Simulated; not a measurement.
## TePd (P6_3/mmc)

The calculation used DFT PBE, scalar-relativistic, plane waves, PAW.

Settings: cutoff 420 eV, Γ-centred mesh 12×12×8 on the computed 4-atom cell, Gaussian smearing of 0.10 eV; no spin polarisation.

The structure is relaxed at this level of theory with its symmetry kept. Whether it is the stable form of this composition wasn't checked.

It takes space group P6_3/mmc (No. 194, hexagonal). The conventional cell has a = 4.215 Å, b = 4.215 Å, c = 5.739 Å, α = 90.00°, β = 90.00°, γ = 120.00°. Te (site symmetry -6m2) has 6 Pd at 2.83 Å as nearest neighbours. Pd (site symmetry -3m) is surrounded by 6 Te at 2.83 Å and 2 Pd at 2.87 Å.

```
Volume per atom                                                   : 22.08 Å³
Formation energy from the elements' standard states (uncorrected) : -0.350 eV/atom
Kohn–Sham band gap                                                : none (metal)
Density of states at the Fermi level                              : 1.94 states/eV per cell
Löwdin character within 0.5 eV of the Fermi level                 : Te 5p 59 %, Pd 4d 33 %, unprojected 5 %
Bader charges (e)                                                 : Te (2 in the cell) 0.17, Pd (2 in the cell) -0.17
```

Spin-orbit coupling is left out, which matters for the bands of heavy elements.

Timing: 3 timed runs behind this took 4.8 to 91 s of wall time each, on one thread of Arm Neoverse V1 (where recorded). For example: PBE single point, 91 s. Launch command of the longest: `dft run input.yaml --threads 1 --pin off --max-ram 2560MiB --backend cpu --events-out ev --progress --plain --runs-dir out`. Some hosts were shared, and the program was a development build.
